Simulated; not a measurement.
CdTe: energy less free atoms and pressure against volume per atom

Periodic Kohn-Sham DFT of a crystal at fixed atoms; pressure and stress are positive in compression; the energy is the free energy less that of spherical unpolarised free atoms; site moments are those in the method's own spheres, positive along +z. The results are calculated, by an electronic-structure code.

Cell of the first row (space group Cmcm, No. 63):
```
cell vectors (Å)
   3.0027    -3.0314     0.0000
   3.0027     3.0314     0.0000
   0.0000     0.0000     5.9663
atoms (fractions of the cell vectors)
Cd  0.27703  0.72297  0.75000
Cd  0.72297  0.27703  0.25000
Te  0.76614  0.23386  0.75000
Te  0.23386  0.76614  0.25000
```

Settings of every row: method all-electron LAPW; functional PBE; relativity scalar; k mesh 9x9x6; filling fermi-dirac; smearing width 0.05 eV; basis error target 1 meV/atom; nucleus gaussian.

Atom start moment: 0 on all atoms.

Limits: no spin-orbit coupling on heavy atoms; the cell comes from a prototype or a list of computed structures and needn't be the stable phase.

```
row  volume per atom (Å³)  energy less free atoms (eV/atom)  pressure (GPa)
  1                27.154                           -2.2064           3.009
  2                27.732                            -2.215           1.789
  3                 28.31                           -2.2195           0.707
  4                28.599                           -2.2203           0.213
  5                28.888                           -2.2203          -0.253
  6                29.176                           -2.2194          -0.692
  7                29.465                           -2.2178          -1.105
  8                30.043                                 ?               ?
  9                30.621                           -2.2045          -2.526
```

Question: what energy less free atoms and pressure should row 8 give?

Worked fit of energy less free atoms. Take u = (V_r/V)^(2/3) − 1 with V_r = 28.744 Å³ an atom, which is twice the finite (Eulerian) strain; such expansions in the strain, on which the Birch-Murnaghan equation of state is built, carry the rest volume and the bulk modulus. The shown rows have u = 0.03867, 0.02418, 0.01019, 0.00338, -0.00333, -0.0099, -0.01638, -0.04129. Least squares give energy less free atoms = −2.2204 − 0.0063 × u + 9.355 × u² + 4.4 × u³ eV/atom; a parabola predicts inner rows, each left out in turn, worse (root mean square 7.3e-05 against 2.6e-05 eV/atom). All shown rows lie on it to the printed digit. Its lowest point lies at u = 0.0003, or V = 28.73 Å³ an atom, and the curvature there gives the bulk modulus at fixed shape and fractions, B = (4/9)(1 + u)² E″(u)/V = 46.4 GPa. Letting shape and atoms relax would as a rule lower it, by much in layered, chain or molecular crystals. The withheld row has u = -0.02904, so the fit gives −2.2204 − 0.0063 × (-0.02904) + 9.355 × (-0.02904)² + 4.4 × (-0.02904)³ = -2.2124 eV/atom.

The calculation gave -2.2124 eV/atom. The fit meets it to the printed digit.

Worked fit of pressure. Take u = (V_r/V)^(2/3) − 1 with V_r = 28.744 Å³ an atom, which is twice the finite (Eulerian) strain; such expansions in the strain, on which the Birch-Murnaghan equation of state is built, carry the rest volume and the bulk modulus. The shown rows have u = 0.03867, 0.02418, 0.01019, 0.00338, -0.00333, -0.0099, -0.01638, -0.04129. Least squares give pressure = −0.0249 + 69.529 × u + 224 × u² + 173 × u³ GPa; a parabola predicts inner rows, each left out in turn, worse (root mean square 0.0028 against 0.00092 GPa). The rows lie off it by 0.000, -0.001, 0.000, 0.000, 0.001, -0.001, -0.001, 0.000. The pressure vanishes at u = 0.0004, or V = 28.73 Å³ an atom, and there the bulk modulus at fixed shape and fractions is B = −V dP/dV = (2/3)(1 + u) dP/du = 46.5 GPa. Letting shape and atoms relax would as a rule lower it, by much in layered, chain or molecular crystals. The withheld row has u = -0.02904, so the fit gives −0.0249 + 69.529 × (-0.02904) + 224 × (-0.02904)² + 173 × (-0.02904)³ = -1.859 GPa.

The calculation gave -1.86 GPa. The fit lies 0.001 GPa (0.018 % of the column's range) above it, one unit of the last digit.

Time and hardware: 9 timed runs behind this (inputs of 4 atoms) needed 47 s to 2.3 min of wall time each (median 56 s), on one thread of Intel Xeon 6975P-C (Granite Rapids) or Intel Xeon Platinum 8259CL (Skylake/Cascade Lake). Launch command: `dft run input.yaml --threads 1 --pin off --max-ram 4096MiB --backend cpu --events-out ev --progress --plain --runs-dir out`. The hosts were shared, so the times are rough. The program was a development build.
